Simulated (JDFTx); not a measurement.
# BeCo under changes of volume

One of the cells (8.849 Å³/atom); the others are scaled copies at fixed shape and fractional positions:

```
Co Be
1.0
     2.60600    0.00000    0.00000
     0.00000    2.60600    0.00000
     0.00000    0.00000    2.60600
Co Be
1 1
Direct
  0.50000 0.50000 0.50000
  0.00000 0.00000 0.00000
```

```yaml
Program: JDFTx 1.7.0 (patched build)
Functional: PBE
Potentials_or_basis: PseudoDojo-SR-PBE-0.5-standard
Cutoff: 1306 eV
Density_cutoff: 10449 eV
k_mesh: 10 × 10 × 10
Occupations: fermi-dirac, width 0.05 eV
Spin: collinear spin, ferromagnetic start
Starting_moments: "[2.0, 0.0] μB"
```

```csv
volume (Å³/atom),energy over the lowest point (meV/atom),pressure (GPa),moment (μB per cell)
8.318,?,?,?
8.495,4.31,6.1,0.44
8.672,0.00,1.7,0.46
8.849,0.29,-2.2,0.48
9.026,4.71,-5.7,0.50
9.203,12.85,-8.9,0.52
9.380,24.36,-11.8,0.53
```

What does the run at 8.318 Å³/atom give?

Energy over the lowest point 13.74 meV/atom; pressure 11.0 GPa; moment 0.42 μB per cell.

Worked out: A Birch-Murnaghan fit of order 3 (a polynomial in V^(-2/3)) to the other rows has its minimum at 8.75 Å³/atom with B0 = V·E''(V) = 196 GPa and B' = 4.2. It gives 13.71 meV/atom at 8.318 Å³/atom, against the run's 13.74, and -dE/dV = 11.0 GPa, against 11.0. A straight line through the other rows of the moment, of slope 0.105 μB per Å³/atom, extrapolates to 0.42 μB, against the run's 0.42.

Energies are extrapolated to zero smearing.

Time and hardware: 7 timed runs behind this (PBE equation of state; inputs of 2 atoms) took 59 to 65 s of wall time each (median 63 s), on one thread of Intel Xeon 6975P-C (Granite Rapids). Launch command: `jdftx -c 1 -i BeCo.in -o BeCo.out`. The hosts were shared with other jobs, which can slow a run.
